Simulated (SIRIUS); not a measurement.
## HfSeS under changes of volume

One of the cells (25.355 Å³/atom); the others are scaled copies at fixed shape and fractional positions:

```xyz
3
Lattice="3.7266 0.0000 0.0000 -1.8633 3.2273 0.0000 0.0000 0.0000 6.3248" Properties=species:S:1:pos:R:3 pbc="T T T"
Hf    0.0000    0.0000    6.2496
Se    0.0000    2.1515    1.5337
S     1.8633    1.0758    4.8662
```

The cell comes from a database or a generator and needn't be the stable form of this composition.

```yaml
Program: SIRIUS 7.12.0
Functional: PBEsol
Potentials_or_basis: all-electron FP-LAPW
Cutoff: 191 eV
Basis: apw+lo standard
k_mesh: 8 × 8 × 5
Occupations: fermi-dirac, width 0.05 eV
Spin: no spin polarisation
```

```csv
volume (Å³/atom),energy over the lowest point (meV/atom),gap on the mesh (eV)
23.367,14.24,0.60
23.864,?,?
24.361,0.00,0.68
25.355,8.47,0.75
25.853,19.86,0.78
26.350,35.53,0.81
```

What does the run at 23.864 Å³/atom give?

Energy over the lowest point 4.09 meV/atom; gap on the mesh 0.64 eV.

Worked out: A Birch-Murnaghan fit of order 3 (a polynomial in V^(-2/3)) to the other rows has its minimum at 24.46 Å³/atom with B0 = V·E''(V) = 88 GPa and B' = 3.9 at fixed shape and positions, which overstates the stiffness. It gives 4.00 meV/atom at 23.864 Å³/atom, against the run's 4.09. A straight line through the other rows of the gap, of slope 1.75 eV per unit of ln V, gives 0.64 eV, against the run's 0.64.

Energies are extrapolated to zero smearing.

Caveats: spin-orbit coupling is left out, which moves the levels of the heavy elements; an odd mesh through Γ misses points on the zone boundary, where band edges often lie; this functional lacks dispersion, which binds the layers, so the pressure and a relaxed spacing across them are unreliable.

Cost: 6 timed runs behind this (PBEsol equation of state; inputs of 3 atoms) took 4.6 to 5.6 min of wall time each (median 5 min), on one thread of Arm Neoverse V1. The hosts were shared, so the times are rough.
